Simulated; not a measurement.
A crystal relaxed with r2SCAN in a plane-wave code has space group I4mm (No. 107) and a = 3.766 Å, c = 12.510 Å.

```tsv
atom	site	x	y	z
Xx	2a	0.5000	0.5000	0.1421
La	2a	0.0000	0.0000	0.3583
Al	2a	0.0000	0.0000	0.0056
O	2a	0.5000	0.5000	0.3393
O	2a	0.0000	0.0000	0.1626
O	4b	0.0000	0.5000	0.4960
```

With r2SCAN the valence top lies at k = (-1/8, 0.120, 1/8) and the conduction bottom at M, 3.53 eV higher; the smallest vertical gap, at M, is 3.73 eV. With HSE06 the valence top lies at k = (-1/8, 0.120, 1/8) and the conduction bottom at M, 4.56 eV higher; the smallest vertical gap, at M, is 4.77 eV. Meshes: r2SCAN 10×10×10, HSE06 6×6×6.

Question: Which element is Xx?
A. Ca
B. Be
C. Mg
D. Sr

Answer: D. Xx is Sr: SrLaAlO4 (I4mm) from a database of computed structures. Around Sr lie 9 O at 2.47–2.68 Å; around La lie 9 O at 2.45–2.67 Å; around Al lie 6 O at 1.89–2.08 Å; around O lie 1 Al at 2.08 Å and 1 Sr at 2.47 Å and 4 La at 2.67 Å; around O lie 1 Al at 1.96 Å and 1 La at 2.45 Å and 4 Sr at 2.68 Å; around O lie 2 Al at 1.89 Å and 2 La at 2.55 Å and 2 Sr at 2.62 Å.

Calculated for a static, non-magnetic cell.

Spin-orbit coupling is left out.

Where an edge lies off the special points, it is a point of the mesh or the k point where a search put PBE's edge or least direct gap, reused for the other functionals, whose own edges may lie a little apart.

Coordinates of k points refer to the reciprocal vectors of the primitive cell of the runs.

Cost: 7 timed runs behind this (inputs of 7 atoms) took 16 s to 2.5 min of wall time each (median 44 s), on 2 threads of AMD EPYC 7R13 (Zen 3), plus one NVIDIA H100 GPU for 2 of the runs. Among them: PBE band structure, 16 s on 2 threads; HSE06 single point, 2.5 min on one NVIDIA H100 GPU, with 2 threads. Each time covers all that its run computed. The hosts were shared with other jobs. The program was a development build.
